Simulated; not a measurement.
Clean, relaxed (100) surface of Si, space group Fd-3m (No. 227) (top face towards +c; atoms held fixed, by place in the list: 1, 2, 3):

```yaml
crystal:
  lattice:
    - [3.84172, 0.00000, 0.00000]
    - [0.00000, 3.84172, 0.00000]
    - [0.00000, 0.00000, 23.79126]
  atoms:
    - { symbol: Si, position: [0.00000, 0.50000, 0.35727] }
    - { symbol: Si, position: [0.00000, 0.00000, 0.41436] }
    - { symbol: Si, position: [0.50000, 0.00000, 0.47145] }
    - { symbol: Si, position: [0.50000, 0.50000, 0.52821] }
    - { symbol: Si, position: [0.00000, 0.50000, 0.58539] }
    - { symbol: Si, position: [0.00000, 0.00000, 0.64137] }
```

The calculation used DFT PBEsol, scalar-relativistic, plane waves, PAW. Plane waves to 420 eV, a k mesh through Γ of 8×8×1 on the computed 6-atom cell and Gaussian smearing (0.05 eV); no spin polarisation. A dipole correction removes the field between periodic images along c.

With the adsorbate the run is spin-polarised, so any moments that the slab's own atoms take up count into E_ads.

Si (atom) is put at the top (Si) at (0.00, 0.00) site, one adsorbate per 14.8 Å², and relaxed. E_ads counts from the clean slab and the free adsorbate (spin-polarised where it has unpaired electrons); negative means bound. Heights count from the highest slab atom after relaxation. Bonded neighbours lie within 1.25 times the sum of covalent radii (1.35 for H) and, on that scale, within 12 % of the closest. With the adsorbate the cell is lengthened along c to keep the vacuum.

Task: How strongly does it bind, and where does its anchoring atom end?

Result: -3.83 eV; at (0.00, 0.00), 1 bonded neighbour (Si).

Task: How high does its anchoring atom sit over the highest slab atom, and what is the shortest contact with the surface?

Result: 2.28 Å; Si–Si 2.28 Å.

Task: The clean face has a work function of 5.33 eV. How does the adsorbate change it?

Result: By -0.10 eV.

Each end is the local minimum or symmetric point that its start leads to. The slab is only 6.8 Å thick, so the energies aren't converged with thickness.

For at least one of the starts the bottom face's work function also shifts by over 0.1 eV: the slab is too thin to screen the adsorbate, so the work functions aren't converged with thickness.

Wall time of the runs, where recorded: PBEsol cell relaxation (2 atoms), 5 s; PBEsol single point, 2.8 min; PBEsol relaxation (4 runs, 6 to 7 atoms), 1.8 to 6.8 min each. They ran on one thread of various AMD EPYC and Intel Xeon processors (where recorded). Launch command of the longest: `dft run input.yaml --threads 1 --pin off --max-ram 2560MiB --backend cpu --events-out ev --progress --plain --runs-dir out`. This isn't a like-for-like benchmark. Some hosts were shared, so the times are rough. The program was a development build.
